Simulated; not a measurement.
**Cohesion in the molecular crystal HgI2**

Level of theory: DFT PBE+D3(BJ), scalar-relativistic, plane waves, PAW.

Cutoff 420 eV; k points 6×6×2 on the computed 6-atom cell (Γ-centred); Gaussian smearing, width 0.02 eV; no spin polarisation.

The relaxed primitive cell holds 2 HgI2 (symmetry kept; residual pressure 0.01 GPa). Each molecule is also computed alone in a box with 9 Å or more between images, first as cut from the crystal, then relaxed.

```xyz
6
Lattice="2.2821 -3.7445 0.0000 2.2821 3.7445 0.0000 0.0000 0.0000 13.5728" Properties=species:S:1:pos:R:3 pbc="T T T"
Hg    2.2821    1.1323   13.5219
Hg    2.2821   -1.1323    6.7355
I     2.2821    3.0749   11.6700
I     2.2821   -3.0749    4.8836
I     2.2821   -0.8137    1.7935
I     2.2821    0.8137    8.5799
```

**Question.** How strongly is the crystal bound?

**Answer.** -0.959 eV (-92.5 kJ/mol) a molecule against the relaxed free molecules, without zero-point or thermal terms. Free molecules keep the site symmetry that they have in the crystal, and one conformer stands for all of a formula. The molecules are strained by 0.069 eV each in the crystal, which takes 116.0 Å³ a molecule. The gap on the mesh is 1.70 eV in the crystal and 3.13 eV between the free molecule's highest filled and lowest empty level.

Spin-orbit coupling is left out.

Cost: 3 runs of about 5.2 core-minutes in all, on Intel Xeon Platinum 8488C (Sapphire Rapids) (shared hosts).